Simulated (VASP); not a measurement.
# InP (P6_3mc) in VASP: notebook

The runs below take InP through relaxation of cell and atoms, with r2SCAN, r2SCAN+rVV10.

Program: VASP 6.6.1. These are calculated values, not measurements. Logs are shortened: lines on timing, memory, paths and dates and some standing lists are left out, and cuts for length are marked.

## Step 1: The crystal as given

The structure is hexagonal, space group P6_3mc (No. 186). The conventional cell has a = 4.168 Å, b = 4.168 Å, c = 6.840 Å, α = 90.00°, β = 90.00°, γ = 120.00°. In (site symmetry 3m) has 4 P at 2.55 to 2.56 Å as nearest neighbours. P (site symmetry 3m) has 4 In at 2.55 to 2.56 Å as nearest neighbours.

Measurements of this composition are mostly on another form, of space group No. 216.

## Step 2: Relaxation of cell and atoms, r2SCAN

INCAR reads:

```
SYSTEM = InP
ALGO     = Normal         ! electronic algorithm
EDIFF    = 1E-7           ! SCF threshold, eV
EDIFFG   = -0.005         ! ionic threshold
ENCUT    = 600            ! plane-wave cutoff, eV
IBRION   = 2              ! ionic algorithm
ISIF     = 3              ! what is computed and relaxed
ISMEAR   = 0              ! smearing method
LASPH    = .TRUE.         ! aspherical terms in the spheres
LCHARG   = .FALSE.        ! write CHGCAR
LMIXTAU  = .TRUE.       
LREAL    = .FALSE.        ! projectors in reciprocal space
LWAVE    = .FALSE.        ! write WAVECAR
METAGGA  = R2SCAN         ! meta-GGA
NELM     = 80             ! most SCF steps
NSW      = 90             ! ionic steps
PREC     = Accurate       ! precision mode
SIGMA    = 0.02           ! smearing width, eV
```

KPOINTS reads:

```
k-points
0
G
  12 12 6
  0 0 0
```

POSCAR reads:

```
InP
1.0
    4.1681106500      0.0000000000      0.0000000000
   -2.0840553300      3.6096897100      0.0000000000
    0.0000000000      0.0000000000      6.8399900700
In P
2 2
Direct
    0.6666666700      0.3333333300      0.5001962500
    0.3333333300      0.6666666700      0.0001962500
    0.6666666700      0.3333333300      0.8748047500
    0.3333333300      0.6666666700      0.3748047500
```

Potentials or basis: VASP PAW PBE potentials, release 64 (In_d, P).

Launch:

```sh
$ cat potpaw_PBE.64/In_d/POTCAR potpaw_PBE.64/P/POTCAR > POTCAR
$ mpirun -np 1 vasp_std > vasp.out
```

OUTCAR:

```text
SYSTEM = InP
   EDIFF = 1E-7
   EDIFFG = -0.005
   ENCUT = 600
   IBRION = 2
   ISIF = 3
   ISMEAR = 0
   LASPH = .TRUE.
   LREAL = .FALSE.
   METAGGA = R2SCAN
   NELM = 80
   NSW = 90
   PREC = Accurate

 ion  position               nearest neighbor table
   1  0.667  0.333  0.500-   4 2.55   4 2.55   4 2.55   3 2.56
   2  0.333  0.667  0.000-   3 2.55   3 2.55   3 2.55   4 2.56
   3  0.667  0.333  0.875-   2 2.55   2 2.55   2 2.55   1 2.56
   4  0.333  0.667  0.375-   1 2.55   1 2.55   1 2.55   2 2.56

  LATTYP: Found a hexagonal cell.
 ALAT       =     4.1681106500
 C/A-ratio  =     1.6410289084

  Lattice vectors:

 A1 = (   4.1681106500,   0.0000000000,   0.0000000000)
 A2 = (  -2.0840553300,   3.6096897100,   0.0000000000)
 A3 = (   0.0000000000,   0.0000000000,   6.8399900700)

Analysis of symmetry for initial positions (statically):
=====================================================================
 Subroutine PRICEL returns:
 Original cell was already a primitive cell.

 Routine SETGRP: Setting up the symmetry group for a
 hexagonal supercell.

 Subroutine GETGRP returns: Found 12 space group operations
 (whereof  6 operations were pure point group operations)
 out of a pool of 24 trial point group operations.

The static configuration has the point symmetry C_3v.
 The point group associated with its full space group is C_6v.

Analysis of symmetry for dynamics (positions and initial velocities):
=====================================================================
 Subroutine PRICEL returns:
 Original cell was already a primitive cell.

 Routine SETGRP: Setting up the symmetry group for a
 hexagonal supercell.

 Subroutine GETGRP returns: Found 12 space group operations
 (whereof  6 operations were pure point group operations)
 out of a pool of 24 trial point group operations.

The dynamic configuration has the point symmetry C_3v.
 The point group associated with its full space group is C_6v.

 Subroutine INISYM returns: Found 12 space group operations
 (whereof  6 operations are pure point group operations),
 and found     1 'primitive' translations

----------------------------------------------------------------------------------------

                                     Primitive cell

  volume of cell :     102.9117

  direct lattice vectors                    reciprocal lattice vectors
     4.168110650  0.000000000  0.000000000     0.239916855  0.138516061  0.000000000
    -2.084055330  3.609689710  0.000000000     0.000000000  0.277032122  0.000000000
     0.000000000  0.000000000  6.839990070     0.000000000  0.000000000  0.146199043

  length of vectors
     4.168110650  4.168110654  6.839990070     0.277032122  0.277032122  0.146199043

  position of ions in fractional coordinates (direct lattice)
     0.666666670  0.333333330  0.500196250
     0.333333330  0.666666670  0.000196250
     0.666666670  0.333333330  0.874804750
     0.333333330  0.666666670  0.374804750

  ion indices of the primitive-cell ions
   primitive index   ion index
                 1           1
                 2           2
                 3           3
                 4           4

----------------------------------------------------------------------------------------

 KPOINTS: k-points

Automatic generation of k-mesh.
 Grid dimensions read from file:
 generate k-points for:   12   12    6

 Generating k-lattice:

  Cartesian coordinates                     Fractional coordinates (reciprocal lattice)
     0.019993071  0.011543005  0.000000000     0.083333333  0.000000000  0.000000000
     0.000000000  0.023086010  0.000000000     0.000000000  0.083333333  0.000000000
     0.000000000  0.000000000  0.024366507     0.000000000  0.000000000  0.166666667

  Length of vectors
     0.023086010  0.023086010  0.024366507

  Shift w.r.t. Gamma in fractional coordinates (k-lattice)
     0.000000000  0.000000000  0.000000000

 Subroutine IBZKPT returns following result:
 ===========================================

 Found     76 irreducible k-points:

 Following reciprocal coordinates:
            Coordinates               Weight
  0.000000  0.000000  0.000000      1.000000
  0.083333  0.000000  0.000000      6.000000
  0.166667 -0.000000  0.000000      6.000000
  0.250000  0.000000  0.000000      6.000000
  0.333333 -0.000000  0.000000      6.000000
  0.416667  0.000000  0.000000      6.000000
[... 16 lines left out ...]
  0.250000  0.000000  0.166667     12.000000
  0.333333 -0.000000  0.166667     12.000000
 [... further k-points ...]
   k-points           NKPTS =     76   k-points in BZ     NKDIM =     76   number of bands    NBANDS=     22
   number of dos      NEDOS =    301   number of ions     NIONS =      4
   total plane-waves  NPLWV =  72576
   dimension x,y,z NGX =    36 NGY =   36 NGZ =   56
   dimension x,y,z NGXF=    72 NGYF=   72 NGZF=  112
   ions per type =               2   2
   NGX,Y,Z   is equivalent  to a cutoff of  14.36, 14.36, 13.61 a.u.
   NGXF,Y,Z  is equivalent  to a cutoff of  28.72, 28.72, 27.22 a.u.
 SYSTEM =  InP
   PREC   = accura    normal or accurate (medium, high low for compatibility)
   ISTART =      0    job   : 0-new  1-cont  2-samecut
   ICHARG =      2    charge: 1-file 2-atom 10-const
   ISPIN  =      1    spin polarized calculation?
   LNONCOLLINEAR =      F non collinear calculations
   LSORBIT =      F    spin-orbit coupling
   LASPH  =      T    aspherical Exc in radial PAW
   ENCUT  =  600.0 eV  44.10 Ry    6.64 a.u.   8.32  8.32 13.66*2*pi/ulx,y,z
   NELM   =     80;   NELMIN=  2; NELMDL= -5     # of ELM steps
   EDIFF  = 0.1E-06   stopping-criterion for ELM
   LREAL  =      F    real-space projection
   EDIFFG = -.5E-02   stopping-criterion for IOM
   NSW    =     90    number of steps for IOM
   IBRION =      2    ionic relax: 0-MD 1-quasi-New 2-CG
   NFREE  =      1    steps in history (QN), initial steepest desc. (CG)
   ISIF   =      3    stress and relaxation
   ISYM   =      2    0-nonsym 1-usesym 2-fastsym
   POTIM  = 0.5000    time-step for ionic-motion
   TEBEG  =    0.0;   TEEND  =   0.0 temperature during run
   PSTRESS=    0.0 pullay stress
   NELECT =      36.0000    total number of electrons
   NUPDOWN=      -1.0000    fix difference up-down
   EMIN   =  10.00;   EMAX   =-10.00  energy-range for DOS
   EFERMI =   0.00;   METHOD = LEGACY
   ISMEAR =     0;   SIGMA  =   0.02  broadening in eV -4-tet -1-fermi 0-gaus
   EFERMI_NEDOS =   21; number of points for ismear=-14 and -15
   IALGO  =     38    algorithm
   IMIX   =      4    mixing-type and parameters
     AMIX     =   0.40;   BMIX     =  1.00
     AMIX_MAG =   1.60;   BMIX_MAG =  1.00
  volume/ion in A,a.u.               =      25.73       173.62
  Fermi-wavevector in a.u.,A,eV,Ry     =   1.153509  2.179815 18.103666  1.330582
  Thomas-Fermi vector in A             =   2.290152
   LORBIT       =      0    0 simple, 1 ext, 2 COOP (PROOUT), +10 PAW based schemes
   METAGGA = R2SCAN    functional components
   LHFCALC =     F    Hartree Fock is set to
   AEXX    =    0.0000 exact exchange contribution
   IVDW    =     0    specifies the selected vdW correction
   LEPSILON=     F    determine dielectric tensor
   LRPA    =     F    only Hartree local field effects (RPA)
 conjugate gradient relaxation of ions
 non-spin polarized calculation
 Gauss-broadening in eV      SIGMA  =   0.02
  energy-cutoff  :      600.00
  volume of cell :      102.91
 maximum number of plane-waves:      3464
 NGX is ok and might be reduce to    36
   NGX = 17   NGY = 17   NGZ = 27

--------------------------------------- Ionic step        1  -------------------------------------------

 number of electron      35.9999995 magnetization

 Free energy of the ion-electron system (eV)
  ---------------------------------------------------
  ext. energy  EPLUGINS =         0.00000000
  ---------------------------------------------------
  free energy    TOTEN  =       -64.57995225 eV

  energy without entropy =      -64.57995225  energy(sigma->0) =      -64.57995225

------------------------ aborting loop because EDIFF is reached ----------------------------------------

  FORCE on cell =-STRESS in cart. coord.  units (eV):
  Direction    XX          YY          ZZ          XY          YZ          ZX
  --------------------------------------------------------------------------------------
  -------------------------------------------------------------------------------------
  Total       -0.0033978     -0.0033978      0.0393357      0.0000000      0.0000000      0.0000000
  in kB       -0.0528986     -0.0528986      0.6123965      0.0000000      0.0000000      0.0000000
  external PRESSURE =       0.1688664 kB  Pullay stress =       0.0000000 kB

 VOLUME and BASIS-vectors are now :
 -----------------------------------------------------------------------------
  energy-cutoff  :      600.00
  volume of cell :      102.91
      direct lattice vectors                 reciprocal lattice vectors
     4.168110650  0.000000000  0.000000000     0.239916855  0.138516061  0.000000000
    -2.084055330  3.609689710  0.000000000     0.000000000  0.277032122  0.000000000
     0.000000000  0.000000000  6.839990070     0.000000000  0.000000000  0.146199043

 POSITION                                       TOTAL-FORCE (eV/Angst)
 -----------------------------------------------------------------------------------
      2.08406      1.20323      3.42134        -0.000000     -0.000000     -0.000298
     -0.00000      2.40646      0.00134         0.000000      0.000000     -0.000298
      2.08406      1.20323      5.98366        -0.000000      0.000000      0.000298
     -0.00000      2.40646      2.56366        -0.000000     -0.000000      0.000298
 -----------------------------------------------------------------------------------
    total drift:                               -0.000010      0.000006      0.001465

  FREE ENERGIE OF THE ION-ELECTRON SYSTEM (eV)
  ---------------------------------------------------
  free  energy   TOTEN  =       -64.5799522455 eV

  energy  without entropy=      -64.5799522455  energy(sigma->0) =      -64.57995225

--------------------------------------- Ionic step        2  -------------------------------------------

 number of electron      35.9999995 magnetization

 Free energy of the ion-electron system (eV)
  ---------------------------------------------------
  ext. energy  EPLUGINS =         0.00000000
  ---------------------------------------------------
  free energy    TOTEN  =       -64.57995883 eV

  energy without entropy =      -64.57995883  energy(sigma->0) =      -64.57995883

 E-fermi :   4.9136     XC(G=0):  -9.7702

 val. band max:        4.8135773525   @ k =   0.0000   0.0000   0.0000
 cond. band min:       5.9204163139   @ k =   0.0000   0.0000   0.0000
 fundamental gap:      1.1068389614
 Fermi energy:         4.9135886637

 k-point     1 :       0.0000    0.0000    0.0000
  band No.  band energies     occupation
      1      -9.9708      2.00000
      2      -9.8452      2.00000
      3      -9.8387      2.00000
      4      -9.8387      2.00000
      5      -9.8145      2.00000
      6      -9.8145      2.00000
[... 14 lines left out ...]
     21       9.1065      0.00000
     22       9.1065      0.00000
[... 552 lines left out ...]
  band No.  band energies     occupation
      1     -10.0118      2.00000
      2      -9.9473      2.00000
      3      -9.8095      2.00000
      4      -9.8035      2.00000
      5      -9.7698      2.00000
      6      -9.7689      2.00000
[... 14 lines left out ...]
     21       9.1177      0.00000
     22       9.8544      0.00000

 [... further k-points ...]

------------------------ aborting loop because EDIFF is reached ----------------------------------------

  FORCE on cell =-STRESS in cart. coord.  units (eV):
  Direction    XX          YY          ZZ          XY          YZ          ZX
  --------------------------------------------------------------------------------------
  -------------------------------------------------------------------------------------
  Total       -0.0034201     -0.0034201     -0.0091579      0.0000000      0.0000000      0.0000000
  in kB       -0.0532243     -0.0532243     -0.1425187      0.0000000      0.0000000      0.0000000
  external PRESSURE =      -0.0829891 kB  Pullay stress =       0.0000000 kB

 VOLUME and BASIS-vectors are now :
 -----------------------------------------------------------------------------
  energy-cutoff  :      600.00
  volume of cell :      102.95
      direct lattice vectors                 reciprocal lattice vectors
     4.167939842  0.000000000  0.000000000     0.239926688  0.138521738 -0.000000000
    -2.083969926  3.609541786  0.000000000    -0.000000000  0.277043475 -0.000000000
     0.000000000  0.000000000  6.843235060     0.000000000  0.000000000  0.146129717

 POSITION                                       TOTAL-FORCE (eV/Angst)
 -----------------------------------------------------------------------------------
      2.08397      1.20318      3.42295         0.000000      0.000000      0.004375
     -0.00000      2.40636      0.00133         0.000000      0.000000      0.004375
      2.08397      1.20318      5.98651        -0.000000     -0.000000     -0.004375
     -0.00000      2.40636      2.56489         0.000000     -0.000000     -0.004375
 -----------------------------------------------------------------------------------
    total drift:                               -0.000010      0.000006      0.001692

  FREE ENERGIE OF THE ION-ELECTRON SYSTEM (eV)
  ---------------------------------------------------
  free  energy   TOTEN  =       -64.5799588289 eV

  energy  without entropy=      -64.5799588289  energy(sigma->0) =      -64.57995883

 reached required accuracy - stopping structural energy minimisation
```

Wall time 26 min (1 thread of AMD EPYC 7R13 (Zen 3), shared host); peak memory 0.38 GiB.

What came out:

- Free energy: -64.5800 eV
- Relaxed volume: 25.74 Å³/atom
- Relaxed cell: a = 4.168 Å, b = 4.168 Å, c = 6.843 Å, α = 90.00°, β = 90.00°, γ = 120.00°
- Space group after relaxing (to 0.05 Å): P6_3mc (No. 186)
- Energy gained by relaxing: 0.0 meV/atom
- Ionic steps: 2
- Pressure after relaxing: 0.0 GPa
- Largest force after relaxing: 0.004 eV/Å
- Band gap on the k mesh: 1.11 eV, direct

Forces on the atoms (eV/Å):
```
In   0.000  0.000  0.004
In   0.000  0.000  0.004
P    0.000  0.000 -0.004
P    0.000  0.000 -0.004
```

Final structure:
```yaml
crystal:
  lattice:
    - [4.16794, 0.00000, 0.00000]
    - [-2.08397, 3.60954, 0.00000]
    - [0.00000, 0.00000, 6.84324]
  atoms:
    - { symbol: In, position: [0.66667, 0.33333, 0.50019] }
    - { symbol: In, position: [0.33333, 0.66667, 0.00019] }
    - { symbol: P, position: [0.66667, 0.33333, 0.87481] }
    - { symbol: P, position: [0.33333, 0.66667, 0.37481] }
```

Caveat: the PAW data sets were made with another functional, which shifts forces and pressure a little; spin-orbit coupling is left out, which moves the levels of the heavy elements.

(Part 1 of 2 ends here.)
